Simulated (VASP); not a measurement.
# AlP (F-43m) in VASP: further runs

Aim: see how the results for AlP move with the level of theory and the settings. Levels: PBEsol, PBE, LDA, RPBE. Tasks: single point.

Program: VASP 6.6.1. These are calculated values, not measurements. Logs are shortened: lines on timing, memory, paths and dates and some standing lists are left out, and cuts for length are marked.

**Measured values to compare with.**

A printed reference work, data compilation reports, for a bulk crystal of AlP at 4.2 K: band gap 2.505 eV (indirect).

The results are compared with them further down.

### 1 The cell of the first run

It takes space group F-43m (No. 216, cubic). The conventional cell has a = 5.414 Å, b = 5.414 Å, c = 5.414 Å, α = 90.00°, β = 90.00°, γ = 90.00°. Within 3.1 Å of P (site symmetry -43m) lie 4 Al at 2.34 Å. Within 3.1 Å of Al (site symmetry -43m) lie 4 P at 2.34 Å.

### 2 Single point, PBEsol

File INCAR:

```
ALGO     = Normal         # electronic algorithm
EDIFF    = 1E-6           # SCF threshold, eV
ENCUT    = 500            # plane-wave cutoff, eV
GGA      = PS             # functional
GGA_COMPAT= F            
ISIF     = 2              # what is computed and relaxed
ISMEAR   = -1             # smearing method
LASPH    = T              # aspherical terms in the spheres
LCHARG   = T              # write CHGCAR
LELF     = T              # ELF
LREAL    = F              # projectors in reciprocal space
LVHAR    = T            
LWAVE    = F              # write WAVECAR
NBANDS   = 11             # bands
NELM     = 120            # most SCF steps
PREC     = Accurate       # precision mode
SIGMA    = 0.05           # smearing width, eV
```

File KPOINTS:

```
k-points
0
Gamma
  8 8 8
```

File POSCAR:

```
AlP
1.0
    0.0000000000      2.7072075025      2.7072075025
    2.7072075025      0.0000000000      2.7072075025
    2.7072075025      2.7072075025      0.0000000000
P Al
1 1
Direct
    0.7500000000      0.7500000000      0.7500000000
    0.0000000000      0.0000000000      0.0000000000
```

Potentials or basis: VASP PAW PBE potentials, release 64 (P, Al).

On the command line:

```bash
$ cat potpaw_PBE.64/P/POTCAR potpaw_PBE.64/Al/POTCAR > POTCAR
$ mpirun -np 1 vasp_std > vasp.out
```

OUTCAR:

```text
EDIFF = 1E-6
   ENCUT = 500
   GGA = PS
   ISIF = 2
   ISMEAR = -1
   LASPH = T
   LREAL = F
   NELM = 120
   PREC = Accurate

 ion  position               nearest neighbor table
   1  0.750  0.750  0.750-   2 2.34   2 2.34   2 2.34   2 2.34
   2  0.000  0.000  0.000-   1 2.34   1 2.34   1 2.34   1 2.34

  LATTYP: Found a face centered cubic cell.
 ALAT       =     5.4144150050

  Lattice vectors:

 A1 = (   0.0000000000,   2.7072075025,   2.7072075025)
 A2 = (   2.7072075025,   0.0000000000,   2.7072075025)
 A3 = (   2.7072075025,   2.7072075025,   0.0000000000)

Analysis of symmetry for initial positions (statically):
=====================================================================
 Subroutine PRICEL returns:
 Original cell was already a primitive cell.

 Routine SETGRP: Setting up the symmetry group for a
 face centered cubic supercell.

 Subroutine GETGRP returns: Found 24 space group operations
 (whereof 24 operations were pure point group operations)
 out of a pool of 48 trial point group operations.

The static configuration has the point symmetry T_d .

Analysis of symmetry for dynamics (positions and initial velocities):
=====================================================================
 Subroutine PRICEL returns:
 Original cell was already a primitive cell.

 Routine SETGRP: Setting up the symmetry group for a
 face centered cubic supercell.

 Subroutine GETGRP returns: Found 24 space group operations
 (whereof 24 operations were pure point group operations)
 out of a pool of 48 trial point group operations.

The dynamic configuration has the point symmetry T_d .

 Subroutine INISYM returns: Found 24 space group operations
 (whereof 24 operations are pure point group operations),
 and found     1 'primitive' translations

----------------------------------------------------------------------------------------

                                     Primitive cell

  volume of cell :      39.6821

  direct lattice vectors                    reciprocal lattice vectors
     0.000000000  2.707207503  2.707207503    -0.184692160  0.184692160  0.184692160
     2.707207503  0.000000000  2.707207503     0.184692160 -0.184692160  0.184692160
     2.707207503  2.707207503  0.000000000     0.184692160  0.184692160 -0.184692160

  length of vectors
     3.828569566  3.828569566  3.828569566     0.319896204  0.319896204  0.319896204

  position of ions in fractional coordinates (direct lattice)
     0.750000000  0.750000000  0.750000000
     0.000000000  0.000000000  0.000000000

  ion indices of the primitive-cell ions
   primitive index   ion index
                 1           1
                 2           2

----------------------------------------------------------------------------------------

 KPOINTS: k-points

Automatic generation of k-mesh.
 Grid dimensions read from file:
 generate k-points for:    8    8    8

 Generating k-lattice:

  Cartesian coordinates                     Fractional coordinates (reciprocal lattice)
    -0.023086520  0.023086520  0.023086520     0.125000000  0.000000000  0.000000000
     0.023086520 -0.023086520  0.023086520     0.000000000  0.125000000  0.000000000
     0.023086520  0.023086520 -0.023086520     0.000000000  0.000000000  0.125000000

  Length of vectors
     0.039987026  0.039987026  0.039987026

  Shift w.r.t. Gamma in fractional coordinates (k-lattice)
     0.000000000  0.000000000  0.000000000

 Subroutine IBZKPT returns following result:
 ===========================================

 Found     29 irreducible k-points:

 Following reciprocal coordinates:
            Coordinates               Weight
  0.000000  0.000000  0.000000      1.000000
  0.125000  0.000000  0.000000      8.000000
  0.250000  0.000000  0.000000      8.000000
  0.375000  0.000000  0.000000      8.000000
  0.500000  0.000000  0.000000      4.000000
  0.125000  0.125000  0.000000      6.000000
[... 16 lines left out ...]
  0.500000  0.250000  0.125000     48.000000
 -0.375000  0.250000  0.125000     24.000000
 [... further k-points ...]
   k-points           NKPTS =     29   k-points in BZ     NKDIM =     29   number of bands    NBANDS=     11
   number of dos      NEDOS =    301   number of ions     NIONS =      2
   total plane-waves  NPLWV =  21952
   dimension x,y,z NGX =    28 NGY =   28 NGZ =   28
   dimension x,y,z NGXF=    56 NGYF=   56 NGZF=   56
   ions per type =               1   1
   NGX,Y,Z   is equivalent  to a cutoff of  12.16, 12.16, 12.16 a.u.
   NGXF,Y,Z  is equivalent  to a cutoff of  24.32, 24.32, 24.32 a.u.
 SYSTEM =  unknown system
   PREC   = accura    normal or accurate (medium, high low for compatibility)
   ISTART =      0    job   : 0-new  1-cont  2-samecut
   ICHARG =      2    charge: 1-file 2-atom 10-const
   ISPIN  =      1    spin polarized calculation?
   LNONCOLLINEAR =      F non collinear calculations
   LSORBIT =      F    spin-orbit coupling
   LASPH  =      T    aspherical Exc in radial PAW
   ENCUT  =  500.0 eV  36.75 Ry    6.06 a.u.   6.98  6.98  6.98*2*pi/ulx,y,z
   NELM   =    120;   NELMIN=  2; NELMDL= -5     # of ELM steps
   EDIFF  = 0.1E-05   stopping-criterion for ELM
   LREAL  =      F    real-space projection
   EDIFFG = 0.1E-04   stopping-criterion for IOM
   NSW    =      0    number of steps for IOM
   IBRION =     -1    ionic relax: 0-MD 1-quasi-New 2-CG
   NFREE  =      0    steps in history (QN), initial steepest desc. (CG)
   ISIF   =      2    stress and relaxation
   ISYM   =      2    0-nonsym 1-usesym 2-fastsym
   POTIM  = 0.5000    time-step for ionic-motion
   TEBEG  =    0.0;   TEEND  =   0.0 temperature during run
   PSTRESS=    0.0 pullay stress
   NELECT =       8.0000    total number of electrons
   NUPDOWN=      -1.0000    fix difference up-down
   EMIN   =  10.00;   EMAX   =-10.00  energy-range for DOS
   EFERMI =   0.00;   METHOD = LEGACY
   ISMEAR =    -1;   SIGMA  =   0.05  broadening in eV -4-tet -1-fermi 0-gaus
   EFERMI_NEDOS =   21; number of points for ismear=-14 and -15
   IALGO  =     38    algorithm
   IMIX   =      4    mixing-type and parameters
     AMIX     =   0.40;   BMIX     =  1.00
     AMIX_MAG =   1.60;   BMIX_MAG =  1.00
  volume/ion in A,a.u.               =      19.84       133.89
  Fermi-wavevector in a.u.,A,eV,Ry     =   0.959931  1.814006 12.537323  0.921467
  Thomas-Fermi vector in A             =   2.089170
   LORBIT       =      0    0 simple, 1 ext, 2 COOP (PROOUT), +10 PAW based schemes
   GGA     = PS    functional components
   LHFCALC =     F    Hartree Fock is set to
   AEXX    =    0.0000 exact exchange contribution
   IVDW    =     0    specifies the selected vdW correction
   LEPSILON=     F    determine dielectric tensor
   LRPA    =     F    only Hartree local field effects (RPA)
 non-spin polarized calculation
  energy-cutoff  :      500.00
  volume of cell :       39.68
 maximum number of plane-waves:      1036
   NGX = 13   NGY = 13   NGZ = 13

 number of electron       7.9999999 magnetization

 Free energy of the ion-electron system (eV)
  ---------------------------------------------------
  ext. energy  EPLUGINS =         0.00000000
  ---------------------------------------------------
  free energy    TOTEN  =       -10.98387325 eV

  energy without entropy =      -10.98387323  energy(sigma->0) =      -10.98387324

 E-fermi :   5.4724     XC(G=0):  -9.4618

 val. band max:        4.7687716569   @ k =   0.0000   0.0000   0.0000
 cond. band min:       6.1564389977   @ k =   0.5000   0.5000   0.0000
 fundamental gap:      1.3876673408
 Fermi energy:         5.4724195758

 k-point     1 :       0.0000    0.0000    0.0000
  band No.  band energies     occupation
      1      -6.9060      2.00000
      2       4.7688      2.00000
      3       4.7688      2.00000
      4       4.7688      2.00000
      5       8.1848      0.00000
      6       9.3155      0.00000
      7       9.3155      0.00000
      8       9.3155      0.00000
      9      13.6002      0.00000
     10      13.6002      0.00000
     11      15.0444      0.00000

 k-point     2 :       0.1250    0.0000    0.0000
  band No.  band energies     occupation
      1      -6.7274      2.00000
      2       3.5186      2.00000
      3       4.6155      2.00000
      4       4.6155      2.00000
      5       8.5427      0.00000
      6       9.6074      0.00000
      7       9.6074      0.00000
      8       9.9043      0.00000
      9      13.0791      0.00000
     10      13.0791      0.00000
     11      15.6570      0.00000

 k-point     3 :       0.2500    0.0000    0.0000
  band No.  band energies     occupation
      1      -6.2229      2.00000
      2       1.5156      2.00000
      3       4.3132      2.00000
      4       4.3132      2.00000
      5       8.1169      0.00000
      6       9.9018      0.00000
      7       9.9018      0.00000
      8      11.7744      0.00000
      9      13.0603      0.00000
     10      13.0603      0.00000
     11      15.0512      0.00000

 k-point     4 :       0.3750    0.0000    0.0000
  band No.  band energies     occupation
      1      -5.5385      2.00000
      2      -0.1822      2.00000
      3       4.0732      2.00000
      4       4.0732      2.00000
      5       7.7326      0.00000
      6       9.6778      0.00000
      7       9.6778      0.00000
      8      12.8755      0.00000
      9      14.5049      0.00000
     10      14.5049      0.00000
     11      15.4476      0.00000

 k-point     5 :       0.5000    0.0000    0.0000
  band No.  band energies     occupation
      1      -5.1443      2.00000
      2      -0.9268      2.00000
      3       3.9864      2.00000
      4       3.9864      2.00000
      5       7.5957      0.00000
      6       9.5227      0.00000
      7       9.5227      0.00000
      8      12.9157      0.00000
      9      16.3640      0.00000
     10      16.3640      0.00000
     11      16.6856      0.00000
[... 211 lines left out ...]
 k-point    21 :       0.5000    0.5000    0.0000
  band No.  band energies     occupation
      1      -4.4492      2.00000
      2      -0.6589      2.00000
      3       2.5923      2.00000
      4       2.5923      2.00000
      5       6.1564      0.00000
      6       7.1263      0.00000
      7      15.9756      0.00000
      8      15.9756      0.00000
      9      16.9511      0.00000
     10      16.9511      0.00000
     11      17.0047      0.00000

 k-point    22 :       0.3750    0.2500    0.1250
  band No.  band energies     occupation
      1      -5.7949      2.00000
      2       1.2075      2.00000
      3       2.7931      2.00000
      4       3.8235      2.00000
      5       8.5660      0.00000
      6       9.6076      0.00000
      7      10.1742      0.00000
      8      11.6200      0.00000
      9      13.1501      0.00000
     10      15.6392      0.00000
     11      17.7736      0.00000

 k-point    23 :       0.5000    0.2500    0.1250
  band No.  band energies     occupation
      1      -5.1659      2.00000
      2       0.0511      2.00000
      3       2.2141      2.00000
      4       3.4207      2.00000
      5       8.6592      0.00000
      6       9.5353      0.00000
      7      10.8082      0.00000
      8      11.9000      0.00000
      9      14.3035      0.00000
     10      16.1787      0.00000
     11      17.6397      0.00000

 k-point    24 :      -0.3750    0.2500    0.1250
  band No.  band energies     occupation
      1      -4.8163      2.00000
      2      -0.5400      2.00000
      3       2.0808      2.00000
      4       3.2236      2.00000
      5       8.6552      0.00000
      6       9.2578      0.00000
      7      11.6889      0.00000
      8      12.4931      0.00000
      9      13.8164      0.00000
     10      16.2428      0.00000
     11      17.6404      0.00000

 [... further k-points ...]

------------------------ aborting loop because EDIFF is reached ----------------------------------------

  FORCE on cell =-STRESS in cart. coord.  units (eV):
  Direction    XX          YY          ZZ          XY          YZ          ZX
  --------------------------------------------------------------------------------------
  -------------------------------------------------------------------------------------
  Total        0.7190707      0.7190707      0.7190707      0.0000000      0.0000000      0.0000000
  in kB       29.0327086     29.0327086     29.0327086      0.0000000      0.0000000      0.0000000
  external PRESSURE =      29.0327086 kB  Pullay stress =       0.0000000 kB

 VOLUME and BASIS-vectors are now :
 -----------------------------------------------------------------------------
  energy-cutoff  :      500.00
  volume of cell :       39.68
      direct lattice vectors                 reciprocal lattice vectors
     0.000000000  2.707207503  2.707207503    -0.184692160  0.184692160  0.184692160
     2.707207503  0.000000000  2.707207503     0.184692160 -0.184692160  0.184692160
     2.707207503  2.707207503  0.000000000     0.184692160  0.184692160 -0.184692160

 POSITION                                       TOTAL-FORCE (eV/Angst)
 -----------------------------------------------------------------------------------
      4.06081      4.06081      4.06081        -0.000000     -0.000000     -0.000000
      0.00000      0.00000      0.00000         0.000000      0.000000      0.000000
 -----------------------------------------------------------------------------------
    total drift:                               -0.000000     -0.000000     -0.000000

  FREE ENERGIE OF THE ION-ELECTRON SYSTEM (eV)
  ---------------------------------------------------
  free  energy   TOTEN  =       -10.9838732528 eV

  energy  without entropy=      -10.9838732323  energy(sigma->0) =      -10.98387324
```

Run time: 12 s. Hardware: 1 thread of Intel Xeon 6975P-C, shared host; peak memory 0.15 GiB.

What came out:

| Item | Value |
| --- | --- |
| Free energy | -10.9839 eV |
| Pressure | 2.9 GPa |
| Band gap on the k mesh | 1.39 eV, indirect (least direct gap 3.42 eV) |

Caveat: the PAW data sets were made with another functional, which shifts forces and pressure a little.

### 3 Single point, PBE

This run uses another cell than the first one, of 21.46 Å³/atom, 1.082 times its volume.

File INCAR:

```
SYSTEM = AlP
ALGO = Normal
EDIFF = 1E-6
ENCUT = 500
GGA = PE
GGA_COMPAT = .FALSE.
ISIF = 2
ISMEAR = -1
LASPH = .TRUE.
LCHARG = .TRUE.
LELF = .TRUE.
LREAL = .FALSE.
LVHAR = .TRUE.
LWAVE = .FALSE.
NBANDS = 11
NELM = 120
PREC = Accurate
SIGMA = 0.05
```

File KPOINTS:

```
k-points
0
G
  8 8 8
  0 0 0
```

File POSCAR:

```
AlP
1.0
    0.0000000000      2.7789547475      2.7789547475
    2.7789547475      0.0000000000      2.7789547475
    2.7789547475      2.7789547475      0.0000000000
P Al
1 1
Direct
    0.7500000000      0.7500000000      0.7500000000
    0.0000000000      0.0000000000      0.0000000000
```

Potentials or basis: VASP PAW PBE potentials, release 64 (P, Al).

On the command line:

```bash
$ cat potpaw_PBE.64/P/POTCAR potpaw_PBE.64/Al/POTCAR > POTCAR
$ mpirun -np 1 vasp_std > vasp.out
```

OUTCAR:

```text
SYSTEM = AlP
   EDIFF = 1E-6
   ENCUT = 500
   GGA = PE
   ISIF = 2
   ISMEAR = -1
   LASPH = .TRUE.
   LREAL = .FALSE.
   NELM = 120
   PREC = Accurate

 ion  position               nearest neighbor table
   1  0.750  0.750  0.750-   2 2.41   2 2.41   2 2.41   2 2.41
   2  0.000  0.000  0.000-   1 2.41   1 2.41   1 2.41   1 2.41

  LATTYP: Found a face centered cubic cell.
 ALAT       =     5.5579094950

  Lattice vectors:

 A1 = (   0.0000000000,   2.7789547475,   2.7789547475)
 A2 = (   2.7789547475,   0.0000000000,   2.7789547475)
 A3 = (   2.7789547475,   2.7789547475,   0.0000000000)

Analysis of symmetry for initial positions (statically):
=====================================================================
 Subroutine PRICEL returns:
 Original cell was already a primitive cell.

 Routine SETGRP: Setting up the symmetry group for a
 face centered cubic supercell.

 Subroutine GETGRP returns: Found 24 space group operations
 (whereof 24 operations were pure point group operations)
 out of a pool of 48 trial point group operations.

The static configuration has the point symmetry T_d .

[... 171 lines left out ...]
      3       4.1041      2.00000
      4       4.1041      2.00000
      5       6.9583      0.00000
      6       8.5899      0.00000
      7       8.5899      0.00000
      8       8.5899      0.00000
      9      12.8766      0.00000
     10      12.8766      0.00000
     11      14.0304      0.00000
[... 309 lines left out ...]
 k-point    24 :      -0.3750    0.2500    0.1250
  band No.  band energies     occupation
      1      -5.2642      2.00000
      2      -0.8723      2.00000
      3       1.6313      2.00000
      4       2.7028      2.00000
      5       7.9790      0.00000
      6       8.5629      0.00000
      7      10.8123      0.00000
      8      11.6331      0.00000
      9      12.8613      0.00000
     10      15.3347      0.00000
     11      16.4761      0.00000

 [... further k-points ...]

------------------------ aborting loop because EDIFF is reached ----------------------------------------

  FORCE on cell =-STRESS in cart. coord.  units (eV):
  Direction    XX          YY          ZZ          XY          YZ          ZX
  --------------------------------------------------------------------------------------
  -------------------------------------------------------------------------------------
  Total       -0.5914878     -0.5914878     -0.5914878      0.0000000     -0.0000000      0.0000000
  in kB      -22.0791316    -22.0791316    -22.0791316      0.0000000     -0.0000000      0.0000000
  external PRESSURE =     -22.0791316 kB  Pullay stress =       0.0000000 kB

 VOLUME and BASIS-vectors are now :
 -----------------------------------------------------------------------------
  energy-cutoff  :      500.00
  volume of cell :       42.92
      direct lattice vectors                 reciprocal lattice vectors
     0.000000000  2.778954747  2.778954747    -0.179923765  0.179923765  0.179923765
     2.778954747  0.000000000  2.778954747     0.179923765 -0.179923765  0.179923765
     2.778954747  2.778954747  0.000000000     0.179923765  0.179923765 -0.179923765

 POSITION                                       TOTAL-FORCE (eV/Angst)
 -----------------------------------------------------------------------------------
      4.16843      4.16843      4.16843        -0.000000      0.000000     -0.000000
      0.00000      0.00000      0.00000         0.000000     -0.000000      0.000000
 -----------------------------------------------------------------------------------
    total drift:                                0.000000      0.000000      0.000000

  FREE ENERGIE OF THE ION-ELECTRON SYSTEM (eV)
  ---------------------------------------------------
  free  energy   TOTEN  =       -10.3684277509 eV

  energy  without entropy=      -10.3684277495  energy(sigma->0) =      -10.36842775
```

stdout:

```text
POSCAR found type information on POSCAR P Al
 POSCAR found :  2 types and       2 ions
 scaLAPACK will be used
 LDA part: xc-table for (Slater+PW92), standard interpolation
 POSCAR, INCAR and KPOINTS ok, starting setup
 FFT: planning ... GRIDC
 FFT: planning ... GRID_SOFT
 FFT: planning ... GRID
 WAVECAR not read
 entering main loop
```

Wall time 12 s (1 thread of Intel Xeon Platinum 8375C at 2.90GHz (Ice Lake), shared host); peak memory 0.16 GiB.

Results:

```
Free energy            : -10.3684 eV
Pressure               : -2.2 GPa
Band gap on the k mesh : 1.68 eV, indirect (least direct gap 2.85 eV)
```

(Part 1 of 2 ends here.)
